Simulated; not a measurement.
# Na2H2Pd: what changed settings do

All trials start from this input:

```yaml
crystal:
  lattice:
    - [-1.762890262, 1.762890262, 5.6268466926]
    - [1.762890262, -1.762890262, 5.6268466926]
    - [1.762890262, 1.762890262, -5.6268466926]
  atoms:
    - { symbol: Na, position: [0.64034915, 0.64034915, 0.0] }
    - { symbol: Na, position: [0.35965085, 0.35965085, 0.0] }
    - { symbol: H, position: [0.85014349, 0.85014349, 0.0] }
    - { symbol: H, position: [0.14985651, 0.14985651, 0.0] }
    - { symbol: Pd, position: [0.0, 0.0, 0.0] }
basis:
  ecutwfc: 420
kpoints:
  mp_grid: { grid: [6, 6, 6] }
hamiltonian:
  xc: pbe
scf:
  occupations: { method: gaussian, width: 0.1 }
output:
  forces: true
  stress: true
  eigenvalues: true
```

Command:

```bash
dft run input.yaml --threads 1 --pin off --max-ram 1331MiB --backend cpu --events-out ev --progress --plain --runs-dir out
```

The run converges in 6 SCF iterations on 30 irreducible k-points: pressure 1.68 GPa, largest force 0.059 eV/Å, no gap.

The inputs are trials, many of them unsound on purpose. Their numbers show the effect of the settings and aren't properties of the material. Each trial's input is given as a difference from the reference's; energies are extrapolated to zero smearing where there is one, and pressure is positive in compression.

Problem. Trial 1:

```diff
 basis:
-  ecutwfc: 420
+  ecutwfc: 60
 scf:
+  mixing: { algorithm: anderson, ndim: 6, preconditioner: local_kerker }
+  initial_density: { chi_scale: 0, normalization: atom }
+  algorithm: density_mixing
+  max_iter: 94
```

What does the program give?

Solution. It warns that the cutoff lies under the recommended one, 420 eV for these potentials. The SCF settles after 13 iterations, but the program refuses the result:

```text
Error: refused after 13 iterations: one_centre_occupation = 4.24e0 (threshold 2.00e0); read on the Na atom at site 1 (counted from 0), in its partial waves of l = 1. The loop had accepted its state. The figure is how many electrons the atom's PAW partial-wave expansion lays in one spin orbital inside its sphere …
```

Next try, with these keys changed back:

```diff
 basis:
-  ecutwfc: 60
+  ecutwfc: 420
```

The run converges in 9 SCF iterations on 30 irreducible k-points: the reference's energy to 0.01 meV per atom, pressure 1.68 GPa, largest force 0.059 eV/Å, no gap.

Problem. Trial 2 (volume scaled):

```diff
 crystal:
   lattice:
-    - [-1.762890262, 1.762890262, 5.6268466926]
-    - [1.762890262, -1.762890262, 5.6268466926]
-    - [1.762890262, 1.762890262, -5.6268466926]
+    - [-2.0044615212, 2.0044615212, 6.3979011763]
+    - [2.0044615212, -2.0044615212, 6.3979011763]
+    - [2.0044615212, 2.0044615212, -6.3979011763]
 basis:
-  ecutwfc: 420
+  ecutwfc: 270
 kpoints:
-  mp_grid: { grid: [6, 6, 6] }
+  mp_grid: { grid: [5, 1, 3], shift: [0.5, 0.5, 0.5] }
 scf:
-  occupations: { method: gaussian, width: 0.1 }
+  occupations: { method: cold }
+  max_iter: 30
+  convergence: { dr2_threshold: "1e-11 eV" }
```

What happens?

Solution. The run converges in 11 SCF iterations on 8 irreducible k-points: energy 375 meV per atom above the reference, pressure -7.01 GPa, largest force 1.093 eV/Å, gap on the sampled k-points 1.08 eV (the reference is a metal, so it comes from the sampling or the changed settings). It warns that the cutoff lies under the recommended one, 420 eV for these potentials; that the mesh lowers the symmetry.

Problem. Trial 3:

```diff
 basis:
+  ecutrho_ratio: 12
 scf:
+  max_iter: 58
+accuracy: normal
```

How does this run end?

Solution. The program refuses the input:

```text
Error: YAML parse error: error: line 26 column 1: unknown variant `normal`, expected one of low, medium, high
```

Next try, with these keys changed back:

```diff
-accuracy: normal
```

The run converges in 6 SCF iterations on 30 irreducible k-points: the reference's energy to 0.01 meV per atom, pressure 1.68 GPa, largest force 0.059 eV/Å, no gap.

Problem. Trial 4 (volume scaled):

```diff
 crystal:
   lattice:
-    - [-1.762890262, 1.762890262, 5.6268466926]
-    - [1.762890262, -1.762890262, 5.6268466926]
-    - [1.762890262, 1.762890262, -5.6268466926]
+    - [-1.8086999668, 1.8086999668, 5.7730635]
+    - [1.8086999668, -1.8086999668, 5.7730635]
+    - [1.8086999668, 1.8086999668, -5.7730635]
 basis:
-  ecutwfc: 420
+  ecutwfc: 230
+  xc_grid: 4
 kpoints:
-  mp_grid: { grid: [6, 6, 6] }
+  mp_grid: { grid: [6, 1, 4] }
 hamiltonian:
+  dispersion: d4
 scf:
-  occupations: { method: gaussian, width: 0.1 }
+  occupations: { method: gaussian }
+relax:
+  adjacent_minimum: "off"
+  f_tol: 0.04
+  max_steps: 10
```

How does this run end?

Solution. The relaxation ends after 3 steps and 19 SCF iterations, 7.21 meV per atom in free energy under its start, at 15.11 Å³/atom: pressure -1.20 GPa (unreliable at so low a cutoff), largest force 0.036 eV/Å (unreliable too), no gap. It warns that the cutoff lies under the recommended one, 420 eV for these potentials; that the SCF threshold is loose for the stress; that the mesh lowers the symmetry.

Run times: 6 of the runs behind this (inputs of 5 atoms; 1 unconverged or failed) lasted 1.7 to 8.4 s of wall time each (median 4.7 s), on one thread (processor not recorded). Of these: PBE single point (4 runs), 2.2 to 6.4 s each; PBE+D4 relaxation, 8.4 s. The times give a sense of scale, and aren't a controlled comparison. The program was a development build.
